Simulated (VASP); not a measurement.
# SnS: single point with PBEsol

Crystal: SnS.

```
CELL_PARAMETERS angstrom
0.00000 3.26514 3.26514
3.26514 0.00000 3.26514
3.26514 3.26514 0.00000
ATOMIC_POSITIONS crystal
Sn 0.00000 0.00000 0.00000
S 0.25000 0.25000 0.25000
```

Measurements of this composition are mostly on another form, of space group No. 62.

```
Program             : VASP 6.6.1
Task                : single point
Functional          : PBEsol
Potentials or basis : VASP PAW PBE potentials, release 64 (Sn_d, S)
Cutoff              : 750 eV
k mesh              : 9 × 9 × 9
Occupations         : gaussian, width 0.02 eV
Spin                : spin-orbit coupling, no magnetisation
```

```yaml
Pressure: -1.7 GPa
Valence_electrons_inside_the_program's_atomic_spheres: Sn 12.02; S 3.64
```

Wall time 4.9 min on 1 thread of Intel(R) Xeon(R) 6975P-C (Granite Rapids) (shared host), peak memory 0.75 GiB.

Caveat: the PAW data sets were made with another functional, which shifts forces and pressure a little.
